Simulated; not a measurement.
## LaOF

The computed numbers are results of PBE, scalar-relativistic (no spin polarisation) in a plane-wave PAW code at 420 eV, Γ-centred 8×8×8 mesh, 0.05 eV Gaussian smearing. The datasets are the program's generated set soft_2.

```
La O F
1.0
     2.03270    1.17358    6.79096
    -2.03270    1.17358    6.79096
     0.00000   -2.34716    6.79096
La O F
2 2 2
Direct
  0.24126 0.24126 0.24126
  0.75874 0.75874 0.75874
  0.12334 0.12334 0.12334
  0.87666 0.87666 0.87666
  0.37128 0.37128 0.37128
  0.62872 0.62872 0.62872
```

The chain of runs began from a cell as deposited in COD, expanded in volume.

The run above is the reference. The same cell was run again with other input settings; several of them aren't fit for production, so the rows show the settings' effect and aren't properties of the material.

```tsv
keys changed	outcome	ΔE (meV/atom)	P (GPa)	gap on the mesh (eV)	cell moment (μB)	largest force component (eV/Å)	SCF iterations	rough core-seconds	new warnings
none (reference)	converged	0.0	0.0	4.31	–	0.002	–	–	–
scf.eigensolver.kind: "davidson"; basis.precision: "f64"; kpoints.mp_grid.grid: [8, 8, 8] → [10, 10, 10]; scf.convergence.dr2_threshold: 1e-11	converged	0.0	0.0	4.29	–	0.002	15	40	–
kpoints.mp_grid.shift: [0.5, 0.5, 0.5]	converged	0.0	0.0	4.31	–	0.002	6	8	–
crystal.symmetry: {"detect": false}	converged	0.0	0.0	4.31	–	0.002	6	50	–
```

These changes also left energy (to 0.1 meV/atom), pressure, gap, moment and forces as in the reference: scf.eigensolver.kind: "davidson"; scf.lower_state_search: "off" | scf.occupations.method: "gaussian" → "fermi_dirac"; scf.occupations.width: 0.05 → 0.15; scf.initial_density.chi_scale: 0.1 | scf.occupations.method: "gaussian" → "cold"; scf.occupations.width: 0.05 → 0.1.

ΔE is the energy with the smearing extrapolated to zero. It is left out where the change alters the Hamiltonian or the spin treatment. The varied runs start from atomic densities (corrected by the program's trained start where that serves), with the default search for lower states unless a row changes it.

Question: What happens with these changes: kpoints.mp_grid.grid: [8, 8, 8] → [12, 12, 12]?

Answer: outcome converged, ΔE (meV/atom) 0.0, P (GPa) 0.0, gap on the mesh (eV) 4.24, largest force component (eV/Å) 0.002, SCF iterations 6, rough core-seconds 25.

Question: What happens with these changes: kpoints.mp_grid.shift: [0.5, 0.5, 0.5]; hamiltonian.dispersion: "d3bjatm"; basis.ecutrho_ratio: 4 → 8?

Answer: outcome converged, P (GPa) -1.8, gap on the mesh (eV) 4.31, largest force component (eV/Å) 0.003, SCF iterations 6, rough core-seconds 9.

The pair part of a dispersion correction pulls inward (a three-body part mostly pushes out), and in metals and ionic crystals with large ions it often overbinds.

1 further run (cut off, refused for memory, with changed atoms or starts, or in doubt) is left out.

For this crystal the k-mesh misses a band edge: under PBE at the relaxed cell a band path gives a gap of 4.24 eV where the mesh alone gives 4.31 eV, so gaps on the mesh are upper bounds.

Of the reference: Kohn–Sham gaps of semilocal functionals lie under measured ones, often by a third or more. These numbers lack spin–orbit coupling.

Hardware used for the timed runs behind this: 4 threads of Arm Neoverse V2. The hosts were shared, and the program was a development build.
